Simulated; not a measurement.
The system is EuCd2Sb2.

```xyz
5
Lattice="4.7439 0.0000 0.0000 -2.3720 4.1084 0.0000 0.0000 0.0000 7.7045" Properties=species:S:1:pos:R:3 pbc="T T T"
Eu    0.0000    0.0000    0.0000
Sb    0.0000    2.7389    1.8921
Sb    2.3720    1.3695    5.8124
Cd    0.0000    2.7389    4.8900
Cd    2.3720    1.3695    2.8145
```

The cell is a database's computed one.

- Program: an electronic-structure code
- Task: relaxation of cell and atoms
- Functional: BLYP
- Dispersion: D3(BJ)
- Potentials or basis: built-in PAW
- Cutoff: 420 eV (not typed: the program's choice for these potentials)
- k mesh: 7 × 7 × 4
- Occupations: fermi-dirac, width 0.05 eV
- Spin: collinear spin, ferromagnetic start
- Starting moments: [7.0, 0.0, 0.0, 0.0, 0.0] μB

At the start: volume 30.03 Å³/atom.

Question: Where does the relaxation end?

Answer: It ends after 7 steps and the volume is 28.71 Å³/atom (-4.4 %); space group P-3m1 (No. 164, to 0.05 Å); moment 6.96 μB per cell.

Step by step:
| step | energy change (eV) | largest force (eV/Å) | volume (Å³) |
| --- | --- | --- | --- |
| 1 | 0.0000 | 0.2076 | 150.16 |
| 2 | -0.0483 | 0.1586 | 142.76 |
| 3 | -0.0522 | 0.0768 | 143.08 |
| 4 | -0.0533 | 0.0029 | 143.64 |
| 5 | -0.0509 | 0.0028 | 143.64 |
| 6 | -0.0510 | 0.0010 | 143.55 |
| 7 | -0.0509 | 0.0010 | 143.55 |

Final structure:
```
Eu Sb Cd
1.0
     4.70942    0.00000    0.00000
    -2.35471    4.07848    0.00000
     0.00000    0.00000    7.47354
Eu Sb Cd
1 2 2
Direct
  0.00000 0.00000 0.00000
  0.33333 0.66667 0.23741
  0.66667 0.33333 0.76259
  0.33333 0.66667 0.63471
  0.66667 0.33333 0.36529
```

Caveat: the plane-wave basis is chosen anew once the cell has moved, so the energies of steps on either side of that aren't comparable; a cell with one magnetic atom can't hold antiferromagnetic order, which such compounds often take; without U or exact exchange the f levels are misplaced, which can close gaps and shift moments and volumes; the PAW data sets come from PBE, with cores solved anew for the run's functional, which leaves a small shift of forces and pressure.

The BLYP+D3(BJ) cell relaxation behind this (5 atoms in its input) needed 28 s on 2 threads of AMD EPYC 9R45 (Zen 5), with a peak memory of 0.84 GiB. The command was `dft run input.yaml --threads 2 --pin off --max-ram 5632MiB --backend cpu --events-out ev --progress --plain --runs-dir out`. The host was shared, so the time is rough. The program was a development build.
